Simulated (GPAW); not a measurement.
Crystal: Mn3Si.

```
Mn Si
1.0
     0.00000    2.86100    2.86100
     2.86100    0.00000    2.86100
     2.86100    2.86100    0.00000
Mn Si
3 1
Direct
  0.75000 0.75000 0.75000
  0.25000 0.25000 0.25000
  0.50000 0.50000 0.50000
  0.00000 0.00000 0.00000
```

Base run:

```yaml
Program: GPAW 26.7.0
Functional: PBE
Potentials_or_basis: GPAW PAW data sets (gpaw-data 1.2.1)
Cutoff: 600 eV
Basis: pw
k_mesh: 8 × 8 × 8
Occupations: fermi-dirac, width 0.05 eV
Spin: collinear spin, ferromagnetic start
Starting_moments: "[4.0, 4.0, 4.0, 0.0] μB"
Fixed_moment: 12 μB
```

Its results: pressure 52.7 GPa; site moments Mn +3.57, +3.83; Si +0.07 μB.

Problem. The run is repeated on the same cell with these changes: fixed moment from 12 μB to 9 μB; moments at the start from [4.0, 4.0, 4.0, 0.0] to [1.0, 4.0, 4.0, 0.0]. What comes out?

Solution. Pressure 22.0 GPa; site moments Mn +2.89, +2.84; Si -0.06 μB.

Caveats: the total moment is fixed, so each spin has its own Fermi level; the pressure on the cell as given is tens of GPa (some runs).

Timing: of two timed runs behind this (PBE single point; inputs of 4 atoms), the shorter took 1.8 min of wall time and the longer 2 min, on one thread of Arm Neoverse V2. The hosts were shared, so the times are rough.
